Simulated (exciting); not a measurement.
# Fe3Si (P4/mmm) in exciting: band structure with LDA

Aim: the band structure of Fe3Si with LDA.

All numbers are computed with exciting sodium; they aren't measurements. Logs are shortened: lines on timing, memory, paths and dates and some standing lists are left out, and cuts for length are marked.

## Step 1: The structure

The structure is tetragonal, space group P4/mmm (No. 123). Conventional cell: a = 2.836 Å, b = 2.836 Å, c = 5.507 Å, α = 90.00°, β = 90.00°, γ = 90.00°. Around Fe (site symmetry 4mm) lie 4 Si at 2.41 Å and 5 Fe at 2.46 to 2.67 Å. Fe (site symmetry 4/mmm) has 8 Fe at 2.46 Å and 2 Si at 2.75 Å as nearest neighbours. Around Si (site symmetry 4/mmm) lie 10 Fe at 2.41 to 2.75 Å.

Measurements of this composition are mostly on another form, of space group No. 225.

## Step 2: Band structure, LDA, collinear spin, antiferromagnetic start

input.xml reads:

```xml
<input>
  <title>Fe3Si</title>
  <structure speciespath="./" tshift="false" cartesian="true">
    <crystal scale="5.3585792086">
      <basevect>0.999999999997 0.000000000000 0.000000000000</basevect>
      <basevect>0.000000000000 0.999999999997 0.000000000000</basevect>
      <basevect>0.000000000000 0.000000000000 1.942081817207</basevect>
    </crystal>
    <species speciesfile="Fe.xml" rmt="2">
      <atom coord="2.679289604291 2.679289604291 2.520891015618" bfcmt="0 0 -8"/>
      <atom coord="0.000000000000 0.000000000000 5.203399623543" bfcmt="0 0 8"/>
      <atom coord="2.679289604291 2.679289604291 7.885908231468" bfcmt="0 0 -8"/>
    </species>
    <species speciesfile="Si.xml" rmt="2">
      <atom coord="0.000000000000 0.000000000000 0.000000000000" bfcmt="0 0 0"/>
    </species>
  </structure>
  <groundstate do="fromscratch" ngridk="4 4 3" rgkmax="8" gmaxvr="14" lmaxapw="10" lmaxmat="10" lmaxvr="8" xctype="LDA_PW" stype="Gaussian" swidth="0.00183747" nempty="40" ValenceRelativity="iora*" epsengy="1e-05" epspot="1e-05" maxscl="90" outputlevel="high">
    <spin reducebf="0.5"/>
  </groundstate>
  <properties>
    <bandstructure>
      <plot1d>
        <path steps="80">
          <point coord="0 0 0" label="G"/>
          <point coord="0 0.5 0" label="X"/>
          <point coord="0.5 0.5 0" label="M"/>
          <point coord="0 0 0" label="G"/>
          <point coord="0 0 0.5" label="Z"/>
          <point coord="0 0.5 0.5" label="R"/>
          <point coord="0.5 0.5 0.5" label="A"/>
          <point coord="0 0 0.5" label="Z" breakafter="true"/>
          <point coord="0 0.5 0" label="X"/>
          <point coord="0 0.5 0.5" label="R" breakafter="true"/>
          <point coord="0.5 0.5 0" label="M"/>
          <point coord="0.5 0.5 0.5" label="A"/>
        </path>
      </plot1d>
    </bandstructure>
    <dos nwdos="300" winddos="-0.6 0.5" inttype="tetra" ngrdos="100" nsmdos="1"/>
    <chargedensityplot>
      <plot3d>
        <box grid="15 15 28">
          <origin coord="0 0 0"/>
          <point coord="1 0 0"/>
          <point coord="0 1 0"/>
          <point coord="0 0 1"/>
        </box>
      </plot3d>
    </chargedensityplot>
    <elfplot>
      <plot3d>
        <box grid="15 15 28">
          <origin coord="0 0 0"/>
          <point coord="1 0 0"/>
          <point coord="0 1 0"/>
          <point coord="0 0 1"/>
        </box>
      </plot3d>
    </elfplot>
    <exccplot>
      <plot3d>
        <box grid="15 15 28">
          <origin coord="0 0 0"/>
          <point coord="1 0 0"/>
          <point coord="0 1 0"/>
          <point coord="0 0 1"/>
        </box>
      </plot3d>
    </exccplot>
  </properties>
</input>
```

Potentials or basis: all-electron LAPW+lo, shipped species files, valence relativity iora*.

On the command line:

```bash
> OMP_NUM_THREADS=1 exciting_smp
```

INFO.OUT:

```text
================================================================================
EXCITING SODIUM started
All units are atomic (Hartree, Bohr, etc.)
================================================================================

********************************************************************************
* Ground-state run starting from atomic densities                              *
********************************************************************************

++++++++++++++++++++++++++++++++++++++++++++++++++++++++++++++++++++++++++++++++
+ Starting initialization                                                      +
++++++++++++++++++++++++++++++++++++++++++++++++++++++++++++++++++++++++++++++++

 Lattice vectors (cartesian) :
      5.3585792086      0.0000000000      0.0000000000
      0.0000000000      5.3585792086      0.0000000000
      0.0000000000      0.0000000000     10.4067992471

 Reciprocal lattice vectors (cartesian) :
      1.1725468753      0.0000000000      0.0000000000
      0.0000000000      1.1725468753      0.0000000000
      0.0000000000      0.0000000000      0.6037577124

 Unit cell volume                           :     298.8246959048
 Brillouin zone volume                      :       0.8300860566

 Species :    1 (Fe)
     parameters loaded from                 :    Fe.xml
     name                                   :    iron
     nuclear charge                         :     -26.00000000
     electronic charge                      :      26.00000000
     atomic mass                            :  101799.20740000
     muffin-tin radius                      :       2.00000000
     # of radial points in muffin-tin       :     350

     atomic positions (cartesian) :
       1 :   2.67928960  2.67928960  2.52089102
       2 :   0.00000000  0.00000000  5.20339962
       3 :   2.67928960  2.67928960  7.88590823

     magnetic fields (cartesian) :
       1 :   0.00000000  0.00000000 -8.00000000
       2 :   0.00000000  0.00000000  8.00000000
       3 :   0.00000000  0.00000000 -8.00000000
[... 89 lines left out ...]
 Correlation energy                         :        -7.76710449
 No external B-field energy in total energy
 Sum of eigenvalues                         :     -2350.10318550
 Effective potential energy                 :     -6503.98004787
 Coulomb potential energy                   :     -6264.91307547
 xc potential energy                        :      -238.98784584
 xc effective B-field energy                :        -0.02355042
[... 506 lines left out ...]
 RMS change in effective potential (target) :  0.381913E-02  ( 0.100000E-04)
 Absolute change in total energy   (target) :  0.123929E-01  ( 0.100000E-04)
 Charge distance                   (target) :  0.325335E-03  ( 0.100000E-04)

++++++++++++++++++++++++++++++++++++++++++++++++++++++++++++++++++++++++++++++++
[... 51 further cycles ...]
+ SCF iteration number :   62                                                  +
++++++++++++++++++++++++++++++++++++++++++++++++++++++++++++++++++++++++++++++++
 Total energy                               :     -4100.82379451
 _______________________________________________________________
 Fermi energy                               :         0.39391192
 Kinetic energy                             :      4150.69462097
 Coulomb energy                             :     -8070.54005514
 Exchange energy                            :      -173.21056507
 Correlation energy                         :        -7.76779527
 No external B-field energy in total energy
 Sum of eigenvalues                         :     -2353.67024199
 Effective potential energy                 :     -6504.36486296
 Coulomb potential energy                   :     -6264.86084536
 xc potential energy                        :      -239.32336245
 xc effective B-field energy                :        -0.18065515
 External B-field energy                    :         0.00000000
 Non-physical muffin-tin B-field energy     :        -0.00000000
[... 508 lines left out ...]
 RMS change in effective potential (target) :  0.713159E-08  ( 0.100000E-04)
 Absolute change in total energy   (target) :  0.336256E-06  ( 0.100000E-04)
 Charge distance                   (target) :  0.395926E-09  ( 0.100000E-04)

++++++++++++++++++++++++++++++++++++++++++++++++++++++++++++++++++++++++++++++++
| Convergency criteria checked for the last 2 iterations                       +
| Convergence targets achieved. Performing final SCF iteration                 +
++++++++++++++++++++++++++++++++++++++++++++++++++++++++++++++++++++++++++++++++
 Total energy                               :     -4100.82425248
 _______________________________________________________________
 Fermi energy                               :         0.39391148
 Kinetic energy                             :      4150.69442246
 Coulomb energy                             :     -8070.54029956
 Exchange energy                            :      -173.21057911
 Correlation energy                         :        -7.76779627
 No external B-field energy in total energy
 Sum of eigenvalues                         :     -2353.67037412
 Effective potential energy                 :     -6504.36479658
 Coulomb potential energy                   :     -6264.86075850
 xc potential energy                        :      -239.32338896
 xc effective B-field energy                :        -0.18064911
 External B-field energy                    :         0.00000000
 Non-physical muffin-tin B-field energy     :        -0.00000000
 Hartree energy                             :      1197.94645271
[... 20 lines left out ...]
 Moments :
     interstitial                           :        -0.03810833
     moment in muffin-tin spheres :
                  atom     1    Fe          :        -1.02400485
                  atom     2    Fe          :        -2.64324740
                  atom     3    Fe          :        -1.02400485
                  atom     4    Si          :         0.03431247
     total moment in muffin-tins            :        -4.65694463
     total moment                           :        -4.69505296

++++++++++++++++++++++++++++++++++++++++++++++++++++++++++++++++++++++++++++++++
+ Self-consistent loop stopped                                                 +
++++++++++++++++++++++++++++++++++++++++++++++++++++++++++++++++++++++++++++++++
 STATE.OUT is written

********************************************************************************
* Groundstate module stopped                                                   *
********************************************************************************

================================================================================
| EXCITING SODIUM stopped                                                      =
================================================================================
```

It took 12 min on 1 thread of Arm Neoverse V1, shared host; peak memory 0.23 GiB.

Results:

| Item | Value |
| --- | --- |
| Band gap on the k mesh | none (metal or under the smearing width) |
| Net moment | -4.70 μB per cell |
| Site moments | Fe -1.02, -2.64; Si +0.03 μB |
| All electrons inside the program's atomic spheres | Fe 24.23, 24.09; Si 11.82 (radii Fe 2.0, Si 2.0 bohr) |

Levels at the corners of the path, in eV from the Fermi level:
Spin up:
| point | band 19 | band 20 | band 21 | band 22 | band 23 | band 24 | band 25 | band 26 | band 27 | band 28 |
| --- | --- | --- | --- | --- | --- | --- | --- | --- | --- | --- |
| Γ | -1.16 | -1.16 | -0.56 | -0.56 | -0.45 | 0.07 | 0.33 | 1.17 | 1.17 | 1.20 |
| X | -1.64 | -1.59 | -1.11 | -1.01 | -0.39 | -0.19 | 0.43 | 0.58 | 1.10 | 1.18 |
| M | -1.99 | -1.01 | -1.01 | -0.57 | 0.18 | 0.18 | 1.04 | 1.09 | 1.10 | 1.16 |
| Γ | -1.16 | -1.16 | -0.56 | -0.56 | -0.45 | 0.07 | 0.33 | 1.17 | 1.17 | 1.20 |
| Z | -1.13 | -1.13 | -0.37 | -0.10 | -0.10 | 0.20 | 0.35 | 0.35 | 0.40 | 1.32 |
| R | -1.86 | -1.32 | -1.10 | -0.68 | -0.68 | -0.38 | 0.29 | 0.53 | 1.18 | 1.53 |
| A | -1.97 | -1.58 | -1.58 | -1.55 | 1.05 | 1.06 | 1.08 | 1.31 | 1.69 | 1.75 |
| Z | -1.13 | -1.13 | -0.37 | -0.10 | -0.10 | 0.20 | 0.35 | 0.35 | 0.40 | 1.32 |
| X | -1.64 | -1.59 | -1.11 | -1.01 | -0.39 | -0.19 | 0.43 | 0.58 | 1.10 | 1.18 |
| R | -1.86 | -1.32 | -1.10 | -0.68 | -0.68 | -0.38 | 0.29 | 0.53 | 1.18 | 1.53 |
| M | -1.99 | -1.01 | -1.01 | -0.57 | 0.18 | 0.18 | 1.04 | 1.09 | 1.10 | 1.16 |
| A | -1.97 | -1.58 | -1.58 | -1.55 | 1.05 | 1.06 | 1.08 | 1.31 | 1.69 | 1.75 |
Spin down:
| point | band 26 | band 27 | band 28 | band 29 | band 30 | band 31 |
| --- | --- | --- | --- | --- | --- | --- |
| Γ | -0.60 | -0.18 | -0.18 | -0.15 | 0.74 | 5.03 |
| X | -0.86 | -0.47 | -0.43 | -0.13 | 0.00 | 0.66 |
| M | -0.79 | -0.18 | -0.12 | 0.10 | 1.44 | 2.55 |
| Γ | -0.60 | -0.18 | -0.18 | -0.15 | 0.74 | 5.03 |
| Z | -0.96 | -0.72 | -0.61 | -0.05 | 2.71 | 2.96 |
| R | -1.21 | -0.57 | -0.35 | 0.09 | 0.18 | 0.70 |
| A | -0.15 | -0.14 | 1.42 | 1.42 | 1.60 | 2.16 |
| Z | -0.96 | -0.72 | -0.61 | -0.05 | 2.71 | 2.96 |
| X | -0.86 | -0.47 | -0.43 | -0.13 | 0.00 | 0.66 |
| R | -1.21 | -0.57 | -0.35 | 0.09 | 0.18 | 0.70 |
| M | -0.79 | -0.18 | -0.12 | 0.10 | 1.44 | 2.55 |
| A | -0.15 | -0.14 | 1.42 | 1.42 | 1.60 | 2.16 |

States per cell in windows of 1 eV (zero at the Fermi level; states under -8 eV left out):
```tsv
from (eV)	up	down
-8.0	0.16	0.20
-7.0	0.45	0.58
-6.0	0.50	0.52
-5.0	0.71	1.85
-4.0	1.44	2.70
-3.0	1.99	2.18
-2.0	2.90	3.69
-1.0	2.56	3.46
0.0	2.16	1.02
1.0	3.12	1.00
2.0	1.21	0.60
3.0	0.61	0.44
4.0	0.43	0.39
5.0	0.43	0.66
6.0	0.97	0.97
7.0	0.94	0.85
```

Caveat: the k mesh is coarse (spacing up to 0.55 Å⁻¹), so the values aren't converged.
